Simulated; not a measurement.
ZrO₂ — ⁹¹Zr nuclear quadrupole resonance

Cell: a refined structure from the COD, ions relaxed with PBE at fixed cell.

Space group P2_1/c (No. 14); a = 5.1477, b = 5.2096, c = 5.3164 Å, β = 99.21°.

| site | Wyckoff | site symmetry | x | y | z |
| --- | --- | --- | --- | --- | --- |
| Zr | 4e | 1 | 0.2766 | 0.0422 | 0.2097 |
| O5 | 4e | 1 | 0.0710 | 0.3372 | 0.3405 |
| O9 | 4e | 1 | 0.4480 | 0.7578 | 0.4792 |

One atom of each set is listed.

All values are calculated (DFT, PBE, plane waves and PAW (field gradients read without the response of the frozen cores, which leaves them typically 4 to 6 % off), scalar-relativistic, 420 eV cutoff, Γ-centred 5×5×5 k-points, Fermi–Dirac smearing 0.02 eV), not measured.

⁹¹Zr: I = 5/2, Q = -176.0 mb (year-2017 value). Static lattice, zero field.

**Question.** The simulated lines lie at 3.55, 6.97 MHz. What are |C_Q|, η and |V_zz| at Zr?

**Answer.** For I = 5/2 and η = 0 the lines are 3|C_Q|/20 and twice that; η pulls their ratio below 2. Here |C_Q| = 23.3 MHz, η = 0.12 and |V_zz| = 5.48 × 10²¹ V/m². The calculation gives V_zz positive; the lines don't show the sign. The site has 7 O at 2.05–2.25 Å.

At this cell the principal stresses reach 5 GPa in size with PBE, which can matter for small gradients. Without spin–orbit coupling (the program notes it for Zr) the gradients can shift by some per cent, and by up to a factor of two, as the program warns.

The relaxation (7 steps) took 53 s of wall time (53 s of CPU time) and 0.63 GiB at its peak, on 1 thread of Intel Xeon 6975P-C (Granite Rapids) (x86_64; 16 cores open to the job, memory cap 3.0 GiB, no GPU), a shared host with a load of 0.1 a core.
